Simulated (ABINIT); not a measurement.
# MnCo (Pm-3m) in ABINIT: optical spectrum with LDA

Aim: the optical spectrum of MnCo with LDA.

Program: ABINIT 10.8.3 (patched build). These are calculated values, not measurements. Logs are shortened: lines on timing, memory, paths and dates and some standing lists are left out, and cuts for length are marked. The log counts tension as positive stress, the text compression.

## (1) The crystal as given

The structure is cubic, space group Pm-3m (No. 221). The conventional cell has a = 2.854 Å, b = 2.854 Å, c = 2.854 Å, α = 90.00°, β = 90.00°, γ = 90.00°. Co (site symmetry m-3m) is surrounded by 8 Mn at 2.47 Å. Mn (site symmetry m-3m) is surrounded by 8 Co at 2.47 Å.

The cell comes from a database or a generator and needn't be the stable form of this composition.

## (2) Optical spectrum, LDA, collinear spin, ferromagnetic start

Input file run.abi:

```
# Datasets
ndtset 3

# Pseudopotentials
pp_dirpath "./"
pseudos "Co.upf, Mn.upf"

# Structure
acell 2.8536 2.8536 2.8536 Angstrom
rprim
     1.0000000000     0.0000000000     0.0000000000
     0.0000000000     1.0000000000     0.0000000000
     0.0000000000     0.0000000000     1.0000000000
ntypat 2
znucl 27 25
natom 2
typat 1 2
xred
            1/2            1/2            1/2
            0.0            0.0            0.0

# Plane-wave basis
ecut 46.0

# k points
ngkpt 16 16 16
nshiftk 1
shiftk 0.5 0.5 0.5
istwfk *1

# Exchange and correlation
ixc 7

# Bands and occupations
occopt 7
tsmear 0.2 eV

# Spin
nsppol 2
spinat
     0.0000000000     0.0000000000     2.0000000000
     0.0000000000     0.0000000000     4.0000000000

# SCF cycle
nstep 80

# Output
iomode 3
prteig 0
prtebands 0

# Dataset 1: ground state
nband1 22
tolvrs1 1.0e-12
prtden1 1
prtwf1 0
kptopt1 1

# Dataset 2: empty bands at fixed density
iscf2 -3
getden2 1
nband2 28
nbdbuf2 4
tolwfr2 1.0e-12
nstep2 120
prtden2 0
kptopt2 1

# Dataset 3: wave functions and velocity matrix elements in the full zone
optdriver3 8
wfk_task3 "wfk_optics_fullbz"
getwfk3 2
nband3 24
kptopt3 1
prtevk3 1
inclvkb3 2
```

Input file optic.abi:

```
&FILES
 ddkfile_1 = 'runo_DS3_1_EVK.nc',
 ddkfile_2 = 'runo_DS3_2_EVK.nc',
 ddkfile_3 = 'runo_DS3_3_EVK.nc',
 wfkfile = 'runo_DS3_WFK.nc'
/
&PARAMETERS
 broadening = 0.003675,
 domega = 0.002,
 maxomega = 0.8,
 scissor = 0.000000,
 tolerance = 0.002
/
&COMPUTATIONS
 num_lin_comp = 1,
 lin_comp = 11,
 num_nonlin_comp = 0
/
```

Potentials or basis: PseudoDojo NC SR LDA v0.4.1 standard.

Started as:

```bash
> mpirun --bind-to none -np 4 abinit run.abi > log 2>&1
> optic optic.abi > optic.log 2>&1
```

run.abo:

```text
.Version 10.8.3 of ABINIT
 DATASET    1 : space group Pm -3 m (#221); Bravais cP (primitive cubic)
================================================================================
 Values of the parameters that define the memory need for DATASET  1.
     intxc =       0    ionmov =       0      iscf =       7    lmnmax =       6
     lnmax =       6     mgfft =      36  mpssoang =       3    mqgrid =    3001
     natom =       2  nloc_mem =       1    nspden =       2   nspinor =       1
    nsppol =       2      nsym =      48    n1xccc =    2501    ntypat =       2
    occopt =       7   xclevel =       1
       mpw =        2358          nfft =       46656          nkpt =         120
================================================================================
================================================================================
[... 13 lines left out ...]
 DATASET    3 : space group Pm -3 m (#221); Bravais cP (primitive cubic)
================================================================================
 Values of the parameters that define the memory need for DATASET  3.
     intxc =       0    ionmov =       0      iscf =       7    lmnmax =       6
     lnmax =       6     mgfft =      36  mpssoang =       3    mqgrid =    3001
     natom =       2  nloc_mem =       1    nspden =       2   nspinor =       1
    nsppol =       2      nsym =      48    n1xccc =    2501    ntypat =       2
    occopt =       7   xclevel =       1
       mpw =        2358          nfft =       46656          nkpt =         120
================================================================================
================================================================================

--------------------------------------------------------------------------------
------------- Echo of variables that govern the present computation ------------
--------------------------------------------------------------------------------
 -outvars: echo values of preprocessed input variables --------
            acell      5.3925224729E+00  5.3925224729E+00  5.3925224729E+00 Bohr
              amu      5.89332000E+01  5.49380500E+01
             ecut      4.60000000E+01 Hartree
           getden1          0
           getden2          1
           getden3          0
           getwfk1          0
           getwfk2          0
           getwfk3          2
             iscf1          7
             iscf2         -3
             iscf3          7
              ixc           7
           jdtset        1    2    3
                       outvar_i_n : Printing only first  50 k-points.
         kptrlatt       16    0    0      0   16    0      0    0   16
          kptrlen      8.62803596E+01
            natom           2
            nband1         22
            nband2         28
            nband3         24
           nbdbuf1          0
           nbdbuf2          4
           nbdbuf3          0
           ndtset           3
            ngfft          36      36      36
             nkpt         120
           nspden           2
           nsppol           2
            nstep1         80
            nstep2        120
            nstep3         80
             nsym          48
           ntypat           2
                       prtocc : prtvol=0, do not print more k-points.
                       1.000000  1.000000  1.000000  1.000000  1.000000  1.000000
                       1.000000  1.000000  1.000000  1.000000  1.000000  1.000000
                       1.000000  1.000000  1.000000  1.000000  0.000000  0.000000
                       0.000000  0.000000  0.000000  0.000000
                       1.000000  1.000000  1.000000  1.000000  1.000000  1.000000
                       1.000000  1.000000  1.000000  1.000000  1.000000  1.000000
                       1.000000  1.000000  1.000000  1.000000  0.000000  0.000000
                       0.000000  0.000000  0.000000  0.000000
                       1.000000  1.000000  1.000000  1.000000  1.000000  1.000000
                       1.000000  1.000000  1.000000  1.000000  1.000000  1.000000
                       1.000000  1.000000  1.000000  1.000000  0.000000  0.000000
                       0.000000  0.000000  0.000000  0.000000
                       1.000000  1.000000  1.000000  1.000000  1.000000  1.000000
                       1.000000  1.000000  1.000000  1.000000  1.000000  1.000000
                       1.000000  1.000000  1.000000  1.000000  0.000000  0.000000
                       0.000000  0.000000  0.000000  0.000000
[... 636 lines left out ...]
                       1.000000  1.000000  1.000000  1.000000  0.000000  0.000000
                       0.000000  0.000000  0.000000  0.000000  0.000000  0.000000
[... 321 lines left out ...]
cartesian_forces: null
force_length_stats: {min: null, max: null, mean: null, }
...

 Integrated electronic and magnetization densities in atomic spheres:
 ------------------------------------------------------------------------------------------------------------
 Radius=ratsph(iatom), smearing ratsm=  0.0000. Diff(up-dn)=approximate z local magnetic moment.
    Atom    Radius    up_density   dn_density  Total(up+dn)  Diff(up-dn)
    1 Co   2.00000     8.251982     7.011671     15.263653     1.240312
    2 Mn   2.00000     7.791929     5.138815     12.930743     2.653114
 ------------------------------------------------------------------------------------------------------------
  Sum:                16.043911    12.150485     28.194396     3.893426
 Total magnetization (from the atomic spheres):                3.893426
 Total magnetization (exact up - dn):                          4.011025

================================================================================

 ----iterations are completed or convergence reached----

 Mean square residual over all n,k,spin=   42.260E-14; max=  99.880E-14
 reduced coordinates (array xred) for    2 atoms
       0.500000000000      0.500000000000      0.500000000000
       0.000000000000      0.000000000000      0.000000000000

 cartesian coordinates (angstrom) at end:
    1      1.42680000000000     1.42680000000000     1.42680000000000
    2      0.00000000000000     0.00000000000000     0.00000000000000
 length scales=  5.392522472890  5.392522472890  5.392522472890 bohr
              =  2.853600000000  2.853600000000  2.853600000000 angstroms
 Eigenvalues (hartree) for nkpt= 120  k points, SPIN UP:
 kpt#   1, nband= 28, wtk=  0.00195, kpt=  0.0313  0.0313  0.0313 (reduced coord)
  -3.05119   -2.49285   -1.71717   -1.71717   -1.71717   -1.35839   -1.35838   -1.35838
   0.11667    0.25696    0.25696    0.34834    0.34834    0.35015    0.39601    0.39601
   0.43630    0.43923    0.43923    0.77242    0.77242    0.77579    1.00200    1.00200
   1.17280    1.29869    1.29869    1.31006
      occupation numbers for kpt#   1
   1.00000    1.00000    1.00000    1.00000    1.00000    1.00000    1.00000    1.00000
   1.00000    1.00000    1.00000    1.00000    1.00000    1.00000    1.00000    1.00000
   0.12838    0.04477    0.04477    0.00000    0.00000    0.00000    0.00000    0.00000
   0.00000    0.00000    0.00000    0.00000
 prteigrs : prtvol=0 or 1, do not print more k-points.

 Eigenvalues (hartree) for nkpt= 120  k points, SPIN DOWN:
 kpt#   1, nband= 28, wtk=  0.00195, kpt=  0.0313  0.0313  0.0313 (reduced coord)
  -3.00630   -2.39372   -1.67029   -1.67029   -1.67029   -1.25558   -1.25556   -1.25556
   0.13154    0.31176    0.31176    0.39824    0.39824    0.39977    0.47803    0.47803
   0.51542    0.51851    0.51851    0.79119    0.79119    0.79409    1.04393    1.04393
   1.20236    1.31027    1.31027    1.32028
      occupation numbers for kpt#   1
   1.00000    1.00000    1.00000    1.00000    1.00000    1.00000    1.00000    1.00000
   1.00000    1.00000    1.00000    1.00000    1.00000    1.00000    0.00000    0.00000
   0.00000    0.00000    0.00000    0.00000    0.00000    0.00000    0.00000    0.00000
   0.00000    0.00000    0.00000    0.00000
 prteigrs : prtvol=0 or 1, do not print more k-points.

--- !EnergyTerms
iteration_state     : {dtset: 2, }
comment             : Components of total free energy in Hartree
kinetic             :  1.15660267412622E+02
hartree             :  6.34121779913474E+01
xc                  : -4.58934858614249E+01
Ewald energy        : -1.73143297830934E+02
psp_core            :  7.19519339191201E+00
local_psp           : -2.02226078257578E+02
non_local_psp       : -2.66304527532177E+01
internal            : -2.61625675907273E+02
'-kT*entropy'       : -1.41194240855342E-03
total_energy        : -2.61627087849682E+02
...

--- !EnergyTermsDC
iteration_state     : {dtset: 2, }
comment             : '"Double-counting" decomposition of free energy'
band_energy         : -2.34318782829823E+01
Ewald energy        : -1.73143297830934E+02
psp_core            :  7.19519339191201E+00
xc_dc               : -7.22456933662219E+01
internal            : -2.61625676088226E+02
'-kT*entropy'       : -1.41194240855342E-03
total_energy_dc     : -2.61627088030635E+02
...

================================================================================
== DATASET  3 ==================================================================

--- !DatasetInfo
iteration_state: {dtset: 3, }
dimensions: {natom: 2, nkpt: 120, mband: 24, nsppol: 2, nspinor: 1, nspden: 2, mpw: 2358, }
cutoff_energies: {ecut:  46.0, pawecutdg:  -1.0, }
electrons: {nelect:   3.20000000E+01, charge:   0.00000000E+00, occopt:   7.00000000E+00, tsmear:   7.34986444E-03, }
meta: {optdriver: 8, wfk_task: 7, }
...

 mkfilename : getwfk/=0, take file _WFK from output of DATASET   2.

 Exchange-correlation functional for the present dataset will be:
  LDA: Perdew-Wang 92 LSD fit to Ceperley-Alder data - ixc=7
  J.P.Perdew and Y.Wang, PRB 45, 13244 (1992)

--------------------------------------------------------------------------------

 Computation of velocity matrix elements (DDK)

 Parameters extracted from the Abinit header:
    ecut:     46.0
    nkpt:    4096
    mband:   28
    nsppol:  2
    nspinor: 1
    useylm:  0
    inclvkb: 2
    bmin: 1, bmax: 28
    Computing diagonal and off-diagonal matrix elements
    Between band index bmin: 1, bmax: 28

== END DATASET(S) ==============================================================
================================================================================

 -outvars: echo values of variables after computation  --------
            acell      5.3925224729E+00  5.3925224729E+00  5.3925224729E+00 Bohr
           etotal1    -2.6162708803E+02
           etotal2    -2.6162708803E+02
           etotal3     0.0000000000E+00
            fcart1    -0.0000000000E+00 -0.0000000000E+00 -0.0000000000E+00
                      -0.0000000000E+00 -0.0000000000E+00 -0.0000000000E+00
            fcart3     0.0000000000E+00  0.0000000000E+00  0.0000000000E+00
                       0.0000000000E+00  0.0000000000E+00  0.0000000000E+00
           strten1     5.8556088501E-04  5.8556088501E-04  5.8556088501E-04
                       0.0000000000E+00  0.0000000000E+00  0.0000000000E+00
           strten3     0.0000000000E+00  0.0000000000E+00  0.0000000000E+00
                       0.0000000000E+00  0.0000000000E+00  0.0000000000E+00
           xangst      1.4268000000E+00  1.4268000000E+00  1.4268000000E+00
                       0.0000000000E+00  0.0000000000E+00  0.0000000000E+00
             xred      5.0000000000E-01  5.0000000000E-01  5.0000000000E-01
                       0.0000000000E+00  0.0000000000E+00  0.0000000000E+00
 Calculation completed.
```

Wall time 6.8 min (4 MPI ranks of Arm Neoverse V1, shared host); peak memory 13 GiB.

What came out:

```
Free energy  : -7119.2357 eV
Pressure     : -17.2 GPa
Net moment   : 4.01 μB per cell
Site moments : Co +1.24; Mn +2.65 μB
```

Dielectric function (mean over the directions given):
| energy (eV) | real part | imaginary part |
| --- | --- | --- |
| 0.33 | 48.13 | 53.88 |
| 0.98 | 27.29 | 34.73 |
| 1.63 | 14.31 | 35.73 |
| 2.29 | 0.28 | 28.65 |
| 2.94 | -6.66 | 20.57 |
| 3.70 | -7.48 | 13.66 |
| 4.35 | -6.21 | 6.88 |
| 5.01 | -3.71 | 5.41 |
| 5.66 | -2.77 | 4.33 |
| 6.31 | -1.18 | 3.52 |
| 7.08 | -1.94 | 3.59 |
| 7.73 | -1.59 | 2.26 |
| 8.38 | -0.64 | 2.23 |
| 9.03 | 0.34 | 2.55 |
| 9.69 | 0.38 | 2.81 |
| 10.45 | 0.08 | 2.55 |
| 11.10 | -0.21 | 2.29 |
| 11.76 | 0.04 | 2.35 |
| 12.41 | -0.23 | 2.04 |
| 13.06 | -0.12 | 1.82 |
| 13.82 | -0.14 | 1.75 |
| 14.48 | 0.08 | 1.51 |
| 15.13 | 0.04 | 1.37 |
| 15.78 | 0.13 | 1.29 |
| 16.44 | 0.20 | 1.25 |
| 17.20 | 0.30 | 1.15 |
| 17.85 | 0.35 | 1.33 |
| 18.50 | 0.36 | 1.39 |
| 19.16 | 0.18 | 1.24 |
| 19.92 | 0.23 | 1.41 |

Caveat: the intraband (Drude) term is left out; spectra need much finer meshes, so this one isn't converged; independent-particle spectra lack excitons; so large a pressure means that the cell lies far from this level's equilibrium, or that cutoff or potentials fall short.
